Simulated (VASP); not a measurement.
Write the native input for VASP 6.6.1 that does the following.

```yaml
Task: single point
Functional: LDA
Potentials_or_basis: VASP PAW LDA potentials, release 64 (Ta_pv, Ru_pv)
Cutoff: 520 eV
k_mesh: 7 × 7 × 6
Occupations: fermi-dirac, width 0.1 eV
Spin: spin-orbit coupling, no magnetisation
Further_INCAR_settings: ALGO = Normal; EDIFF = 1e-06
```

The structure of TaRu lies in POSCAR:

```
TaRu
1.0
    3.0530000000      0.0000000000      0.0000000000
    0.0000000000      3.0530000000      0.0000000000
    0.0000000000      0.0000000000      3.3890000000
Ta Ru
1 1
Direct
    0.5000000000      0.5000000000      0.5000000000
    0.0000000000      0.0000000000      0.0000000000
```

One way to write it, as run:

INCAR

```
SYSTEM = TaRu
PREC     = Accurate       ! precision mode
ENCUT    = 520            ! plane-wave cutoff, eV
EDIFF    = 1E-6           ! SCF threshold, eV
ISMEAR   = -1             ! smearing method
SIGMA    = 0.1            ! smearing width, eV
LREAL    = .FALSE.        ! projectors in reciprocal space
LASPH    = .TRUE.         ! aspherical terms in the spheres
NELM     = 100            ! most SCF steps
ALGO     = Normal         ! electronic algorithm
ISIF     = 2              ! what is computed and relaxed
LWAVE    = .FALSE.        ! write WAVECAR
LCHARG   = .TRUE.         ! write CHGCAR
MAGMOM   = 0 0 0 0 0 0    ! initial moments
LORBIT   = 11             ! projections on sites
LSORBIT  = .TRUE.         ! spin-orbit coupling
GGA_COMPAT= .FALSE.      
LMAXMIX  = 4              ! l up to which the mixer works
LVHAR    = .TRUE.
```

KPOINTS

```
regular mesh
0
G
  7 7 6
  0 0 0
```

Potentials or basis: VASP PAW LDA potentials, release 64 (Ta_pv, Ru_pv).

Run with:

```sh
$ cat potpaw_LDA.64/Ta_pv/POTCAR potpaw_LDA.64/Ru_pv/POTCAR > POTCAR
$ mpirun -np 1 vasp_ncl > vasp.out
```

It gave:

```
Pressure                                              : -9.8 GPa
Valence electrons inside the program's atomic spheres : Ta 8.87; Ru 12.74
```

Wall time 54 s on 1 thread of Intel(R) Xeon(R) Platinum 8488C (Sapphire Rapids), on a shared host, peak memory 0.22 GiB.
